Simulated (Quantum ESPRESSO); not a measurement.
# ScS (Fm-3m) in Quantum ESPRESSO: settings compared, part 2 of 2

Quantum ESPRESSO 7.5. The steps go on from the part before.

## Step 4: Single point, rev-vdW-DF2, 16.54 Å³/atom

pw.in reads:

```
&CONTROL
  calculation = 'scf'
  prefix = 'pwscf'
  outdir = './tmp'
  pseudo_dir = './pseudo'
  tprnfor = .true.
  tstress = .true.
  disk_io = 'nowf'
/
&SYSTEM
  ibrav = 0
  nat = 2
  ntyp = 2
  ecutwfc = 78
  nbnd = 15
  input_dft = 'vdw-df2-b86r'
  occupations = 'smearing'
  smearing = 'fd'
  degauss = 0.00367493
/
&ELECTRONS
  conv_thr = 4d-10
  electron_maxstep = 120
  mixing_beta = 0.5
/
ATOMIC_SPECIES
Sc    44.9559 Sc.upf
S     32.0600 S.upf
CELL_PARAMETERS angstrom
   0.0000000000    2.5480903152    2.5480903152
   2.5480903152    0.0000000000    2.5480903152
   2.5480903152    2.5480903152    0.0000000000
ATOMIC_POSITIONS crystal
Sc     0.5000000000    0.5000000000    0.5000000000
S      0.0000000000    0.0000000000    0.0000000000
K_POINTS automatic
9 9 9 0 0 0
```

The run is started by

```sh
$ OMP_NUM_THREADS=1 pw.x -in pw.in > pw.out
```

Run time: 82 s. Hardware: 1 thread of Arm Neoverse V1, shared host; peak memory 0.11 GiB.

The run converged. Its results:

| Quantity | Value |
| --- | --- |
| Free energy | -1622.0685 eV |
| Pressure | 6.3 GPa |
| Band gap on the k mesh | none (metal or under the smearing width) |

Caveat: the potentials were made for another functional, which shifts forces and pressure.

## Step 5: Single point, rev-vdW-DF2, 16.89 Å³/atom

pw.in, as its differences from that of step 4:

```diff
@@ -29,5 +29,5 @@
 CELL_PARAMETERS angstrom
-   0.0000000000    2.5480903152    2.5480903152
-   2.5480903152    0.0000000000    2.5480903152
-   2.5480903152    2.5480903152    0.0000000000
+   0.0000000000    2.5656639072    2.5656639072
+   2.5656639072    0.0000000000    2.5656639072
+   2.5656639072    2.5656639072    0.0000000000
 ATOMIC_POSITIONS crystal
```

The run is started by

```sh
$ OMP_NUM_THREADS=1 pw.x -in pw.in > pw.out
```

Wall time 80 s (1 thread of Arm Neoverse V1, shared host); peak memory 0.11 GiB.

The run converged. Its results:

* Free energy: -1622.0902 eV
* Pressure: 3.7 GPa
* Band gap on the k mesh: none (metal or under the smearing width)

Caveat: the potentials were made for another functional, which shifts forces and pressure.

## Step 6: Single point, rev-vdW-DF2, 17.23 Å³/atom

pw.in, as its differences from that of step 5:

```diff
@@ -29,5 +29,5 @@
 CELL_PARAMETERS angstrom
-   0.0000000000    2.5656639072    2.5656639072
-   2.5656639072    0.0000000000    2.5656639072
-   2.5656639072    2.5656639072    0.0000000000
+   0.0000000000    2.5830000000    2.5830000000
+   2.5830000000    0.0000000000    2.5830000000
+   2.5830000000    2.5830000000    0.0000000000
 ATOMIC_POSITIONS crystal
```

Potentials or basis: PseudoDojo 0.4.1 SR PBE standard.

The run is started by

```sh
$ OMP_NUM_THREADS=1 pw.x -in pw.in > pw.out
```

Wall time 83 s (1 thread of Arm Neoverse V1, shared host); peak memory 0.11 GiB.

Results (log left out):

| Item | Value |
| --- | --- |
| Free energy | -1622.1012 eV |
| Pressure | 1.4 GPa |
| Band gap on the k mesh | none (metal or under the smearing width) |

Caveat: the potentials were made for another functional, which shifts forces and pressure.

## Step 7: Single point, rev-vdW-DF2, 17.58 Å³/atom

pw.in, as its differences from that of step 6:

```diff
@@ -29,5 +29,5 @@
 CELL_PARAMETERS angstrom
-   0.0000000000    2.5830000000    2.5830000000
-   2.5830000000    0.0000000000    2.5830000000
-   2.5830000000    2.5830000000    0.0000000000
+   0.0000000000    2.6001064588    2.6001064588
+   2.6001064588    0.0000000000    2.6001064588
+   2.6001064588    2.6001064588    0.0000000000
 ATOMIC_POSITIONS crystal
```

The run is started by

```sh
$ OMP_NUM_THREADS=1 pw.x -in pw.in > pw.out
```

Run time: 83 s. Hardware: 1 thread of Arm Neoverse V1, shared host; peak memory 0.11 GiB.

The run converged. Its results:

- Free energy: -1622.1027 eV
- Pressure: -0.7 GPa
- Band gap on the k mesh: none (metal or under the smearing width)

Caveat: the potentials were made for another functional, which shifts forces and pressure.

## Step 8: Single point, rev-vdW-DF2, 17.92 Å³/atom

pw.in, as its differences from that of step 7:

```diff
@@ -29,5 +29,5 @@
 CELL_PARAMETERS angstrom
-   0.0000000000    2.6001064588    2.6001064588
-   2.6001064588    0.0000000000    2.6001064588
-   2.6001064588    2.6001064588    0.0000000000
+   0.0000000000    2.6169907401    2.6169907401
+   2.6169907401    0.0000000000    2.6169907401
+   2.6169907401    2.6169907401    0.0000000000
 ATOMIC_POSITIONS crystal
```

The run is started by

```sh
$ OMP_NUM_THREADS=1 pw.x -in pw.in > pw.out
```

It took 82 s on 1 thread of Arm Neoverse V1, shared host; peak memory 0.11 GiB.

The run converged. Its results:

```yaml
Free_energy: -1622.0957 eV
Pressure: -2.6 GPa
Band_gap_on_the_k_mesh: none (metal or under the smearing width)
```

Caveat: the potentials were made for another functional, which shifts forces and pressure.

## Step 9: Single point, rev-vdW-DF2, 18.27 Å³/atom

pw.in, as its differences from that of step 8:

```diff
@@ -29,5 +29,5 @@
 CELL_PARAMETERS angstrom
-   0.0000000000    2.6169907401    2.6169907401
-   2.6169907401    0.0000000000    2.6169907401
-   2.6169907401    2.6169907401    0.0000000000
+   0.0000000000    2.6336599203    2.6336599203
+   2.6336599203    0.0000000000    2.6336599203
+   2.6336599203    2.6336599203    0.0000000000
 ATOMIC_POSITIONS crystal
```

Potentials or basis: PseudoDojo 0.4.1 SR PBE standard.

The run is started by

```sh
$ OMP_NUM_THREADS=1 pw.x -in pw.in > pw.out
```

Wall time 82 s (1 thread of Arm Neoverse V1, shared host); peak memory 0.11 GiB.

The run converged. Its results:

```
Free energy            : -1622.0809 eV
Pressure               : -4.3 GPa
Band gap on the k mesh : none (metal or under the smearing width)
```

Caveat: the potentials were made for another functional, which shifts forces and pressure.

## Step 10: Equation of state, rev-vdW-DF2

No new run: the results of the series are fitted here.

What came out:

```yaml
Equilibrium_volume: 17.46 Å³/atom
Bulk_modulus: 105 GPa
Pressure_derivative_of_the_bulk_modulus: 4.3
```

Energy against volume, from the lowest point:
```
volume (Å³/atom)  energy (meV/atom)
          16.199              33.81
          16.544              17.12
          16.889               6.29
          17.233               0.76
          17.578               0.00
          17.923               3.53
          18.267              10.94
```

Caveat: the potentials were made for another functional, which shifts forces and pressure. Zero-point motion and thermal expansion aren't in these numbers.
